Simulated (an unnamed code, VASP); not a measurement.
## BN in VASP and in the unnamed code

Contents of INCAR:

```
ALGO = Normal
EDIFF = 1E-6
ENCUT = 520
GGA = PE
ISIF = 2
ISMEAR = 0
LASPH = T
LCHARG = F
LREAL = F
LWAVE = F
NBANDS = 11
NELM = 100
PREC = Accurate
SIGMA = 0.02
```

File KPOINTS:

```
k-points
0
Gamma
  12 12 12
```

The input POSCAR:

```
BN
1.0
    1.3124517730      0.7577443844      3.4876816317
   -1.3124517730      0.7577443844      3.4876816317
    0.0000000000     -1.5154887690      3.4876816317
B N
1 1
Direct
    0.9848473125      0.9848473125      0.9848473125
    0.3475856875      0.3475856875      0.3475856875
```

Input for the unnamed code:

```yaml
crystal:
  lattice:
    - [1.312451773, 0.7577443844, 3.4876816317]
    - [-1.312451773, 0.7577443844, 3.4876816317]
    - [0.0, -1.515488769, 3.4876816317]
  atoms:
    - { symbol: B, position: [0.9848473125, 0.9848473125, 0.9848473125] }
    - { symbol: "N", position: [0.3475856875, 0.3475856875, 0.3475856875] }
basis:
  ecutwfc: 420
kpoints:
  mp_grid: { grid: [12, 12, 12] }
hamiltonian:
  xc: pbe
scf:
  occupations: { method: gaussian, width: 0.02 }
output:
  forces: true
  stress: true
  eigenvalues: true
```

Alike in both runs: task single point; functional PBE; k mesh 12 × 12 × 12; occupations gaussian, width 0.02 eV; no spin polarisation.

```csv
,VASP,unnamed code
version,VASP 6.6.1,unnamed code
potentials or method,"VASP PAW PBE potentials, release 64 (B, N)","scalar-relativistic, plane waves, PAW"
plane-wave cutoff (eV),520,420
valence electrons in the cell,8,8
```

|  | VASP | unnamed code | unnamed code less VASP |
| --- | --- | --- | --- |
| gap on the k mesh at the Fermi level (eV) | 3.34 | 3.34 | +0.006 |
| least direct gap on the mesh (eV) | 4.00 | 4.01 | +0.003 |
| pressure (GPa) | -26.6 | -26.6 | -0.02 |
| largest component of the traceless stress (GPa) | 17.41 | 17.55 | +0.145 |
| rms of the force components (eV/Å) | 2.353 | 2.352 | -0.0011 |

Atom by atom the forces differ by 0.001 eV/Å (rms over components).

Caveats: so large a pressure means that the cell lies far from this level's equilibrium, or that cutoff or potentials fall short (VASP); forces of over 1 eV/Å show positions far from the minimum, so gaps and moduli don't describe the material at rest. A k mesh can miss the band edges.

Run times:

|  | VASP | unnamed code |
| --- | --- | --- |
| wall time | not given | 8.7 s |
| run on | 1 core | 1 thread |
| processor | Intel Xeon 6975P-C (Granite Rapids) | not recorded |
| launch command | `mpirun -np 1 vasp_std > vasp.out` | `dft run input.yaml --threads 1 --pin off --max-ram 1331MiB --backend cpu --events-out ev --progress --plain --runs-dir out` |

Each run was timed once on a shared host, so it is rough. A time includes anything else that the run computed. The unnamed code was a development build. These times show the scale of the cost.
